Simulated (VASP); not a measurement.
# VASP 6.6.1 run: RbCl

INCAR

```
IBRION = -1
LREAL = .FALSE.
NBANDS = 15
SIGMA = 0.02
PREC = Accurate
ISIF = 2
GGA = PE
LCHARG = .FALSE.
LWAVE = .FALSE.
EDIFF = 1E-7
NELM = 120
ISMEAR = -1
LASPH = .TRUE.
NSW = 0
ENCUT = 520
ISYM = 3
```

KPOINTS

```
KPOINTS created by Atomic Simulation Environment
0
Gamma
6 6 6
0 0 0
```

POSCAR

```
Rb Cl
 1.0000000000000000
     0.0000000000000000    3.2168024021999999    3.3057264434999998
     3.2168024021999999    0.0000000000000000    3.3057264434999998
     3.2168024021999999    3.2168024021999999    0.0000000000000000
 Rb  Cl
   1   1
Cartesian
  0.0000000000000000  0.0000000000000000  0.0000000000000000
  3.2168024021999999  3.2168024021999999  3.3057264434999998
```

The recommended PBE PAW datasets give the neutral cell 16 valence electrons.

Command

```
mpirun -np 1 vasp_std
```

OSZICAR

```
N       E                     dE             d eps       ncg     rms          rms(c)
DAV:   1     0.817076672356E+02    0.81708E+02   -0.69788E+03   900   0.938E+02
DAV:   2    -0.152046745171E+01   -0.83228E+02   -0.76399E+02  1286   0.169E+02
DAV:   3    -0.683717028081E+01   -0.53167E+01   -0.52959E+01  1166   0.442E+01
DAV:   4    -0.698827527570E+01   -0.15110E+00   -0.15107E+00  1378   0.707E+00
DAV:   5    -0.698908410747E+01   -0.80883E-03   -0.80881E-03  1201   0.541E-01
```

Standard output (part)

```
POSCAR found type information on POSCAR RbCl
 POSCAR found :  2 types and       2 ions
 LDA part: xc-table for (Slater+PW92), standard interpolation
 POSCAR, INCAR and KPOINTS ok, starting setup
 WAVECAR not read
 entering main loop
|                     _     ____    _    _    _____     _                     |
|                    | |   | |_) | | |  | | | |  __    | |                    |
|                    |_|   |  _ <  | |  | | | | |_ |   |_|                    |
|                     _    | |_) | | |__| | | |__| |    _                     |
|     internal error in CHECK_FULL_KPOINTS: KPOINTS_FULL not properly         |
|     initialised                                                             |
|     If you are not a developer, you should not encounter this problem.      |
|     Please submit a bug report.                                             |
```

VASP stopped with an error.

The run took about 11 s on one core of a shared host (Intel Xeon Platinum 8488C) and held 0.17 GiB at most.
